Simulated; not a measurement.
Geometry optimisation: input, command and trajectory.

```yaml
crystal:
  lattice:
    - [2.214782525, 1.278705287, 7.6222216766]
    - [-2.214782525, 1.278705287, 7.6222216766]
    - [0.0, -2.557410574, 7.6222216766]
  atoms:
    - { symbol: Na, position: [0.0, 0.0, 0.0] }
    - { symbol: Sb, position: [0.5, 0.5, 0.5] }
    - { symbol: Te, position: [0.243544112, 0.243544112, 0.243544112] }
    - { symbol: Te, position: [0.756455888, 0.756455888, 0.756455888] }
basis:
  ecutwfc: 420
kpoints:
  mp_grid: { grid: [9, 9, 9] }
hamiltonian:
  xc: lda
scf:
  occupations: { method: gaussian, width: 0.02 }
output:
  forces: true
  stress: true
  eigenvalues: true
relax:
  adjacent_minimum: "off"
  f_tol: 0.005
  max_steps: 50
  cell: { stress_tol: 0.05 }
```

```bash
dft run input.yaml --threads 1 --pin off --max-ram 2560MiB --backend cpu --events-out ev --progress --plain --runs-dir out
```

The calculation used DFT LDA, scalar-relativistic, plane waves, PAW.

Of 6 frames 6 are shown, positions in Å and forces in eV/Å; the SCF threshold varies from step to step. Steps run on the plane waves of an earlier cell, with a Pulay correction in the pressure. The basis is chosen afresh for the last frame, the zero of the energies, and at times for earlier ones too; energy and pressure step there, also at an unchanged geometry.

```xyz
4
Lattice="2.2148 1.2787 7.6222 -2.2148 1.2787 7.6222 0.0000 -2.5574 7.6222" Properties=species:S:1:pos:R:3:forces:R:3 pbc="T T T" step=1 free_energy_over_end_meV_per_atom=23.12 pressure_GPa=-2.82
Na    0.0000    0.0000    0.0000    0.0000    0.0000    0.0000
Sb    0.0000    0.0000   11.4333    0.0000    0.0000    0.0000
Te    0.0000    0.0000    5.5690    0.0000    0.0000   -0.2033
Te    0.0000    0.0000   17.2976    0.0000    0.0000    0.2033
4
Lattice="2.1465 1.2393 7.4310 -2.1465 1.2393 7.4310 0.0000 -2.4786 7.4310" Properties=species:S:1:pos:R:3:forces:R:3 pbc="T T T" step=2 free_energy_over_end_meV_per_atom=13.57 pressure_GPa=1.57
Na    0.0000    0.0000    0.0000    0.0000    0.0000    0.0000
Sb    0.0000    0.0000   11.1465    0.0000    0.0000    0.0000
Te    0.0000    0.0000    5.3712    0.0000    0.0000    0.6006
Te    0.0000    0.0000   16.9218    0.0000    0.0000   -0.6006
4
Lattice="2.1382 1.2345 7.4309 -2.1382 1.2345 7.4309 0.0000 -2.4690 7.4309" Properties=species:S:1:pos:R:3:forces:R:3 pbc="T T T" step=3 free_energy_over_end_meV_per_atom=1.59 pressure_GPa=0.12
Na    0.0000    0.0000    0.0000    0.0000    0.0000    0.0000
Sb    0.0000    0.0000   11.1464    0.0000    0.0000    0.0000
Te    0.0000    0.0000    5.4942    0.0000    0.0000   -0.1627
Te    0.0000    0.0000   16.7986    0.0000    0.0000    0.1627
4
Lattice="2.1592 1.2466 7.3978 -2.1592 1.2466 7.3978 0.0000 -2.4932 7.3978" Properties=species:S:1:pos:R:3:forces:R:3 pbc="T T T" step=4 free_energy_over_end_meV_per_atom=-0.37 pressure_GPa=-0.13
Na    0.0000    0.0000    0.0000    0.0000    0.0000    0.0000
Sb    0.0000    0.0000   11.0967    0.0000    0.0000    0.0000
Te    0.0000    0.0000    5.4360    0.0000    0.0000    0.0030
Te    0.0000    0.0000   16.7574    0.0000    0.0000   -0.0030
4
Lattice="2.1573 1.2455 7.3850 -2.1573 1.2455 7.3850 0.0000 -2.4910 7.3850" Properties=species:S:1:pos:R:3:forces:R:3 pbc="T T T" step=5 free_energy_over_end_meV_per_atom=-0.44 pressure_GPa=-0.01
Na    0.0000    0.0000    0.0000    0.0000    0.0000    0.0000
Sb    0.0000    0.0000   11.0775    0.0000    0.0000    0.0000
Te    0.0000    0.0000    5.4297    0.0000    0.0000    0.0028
Te    0.0000    0.0000   16.7252    0.0000    0.0000   -0.0028
4
Lattice="2.1573 1.2455 7.3850 -2.1573 1.2455 7.3850 0.0000 -2.4910 7.3850" Properties=species:S:1:pos:R:3:forces:R:3 pbc="T T T" step=6 free_energy_over_end_meV_per_atom=0.00 pressure_GPa=-0.01
Na    0.0000    0.0000    0.0000    0.0000    0.0000    0.0000
Sb    0.0000    0.0000   11.0775    0.0000    0.0000    0.0000
Te    0.0000    0.0000    5.4297    0.0000    0.0000    0.0030
Te    0.0000    0.0000   16.7252    0.0000    0.0000   -0.0030
```

Time: 110 s on 1 thread of Arm Neoverse V2, on a shared host, peak memory 0.56 GiB.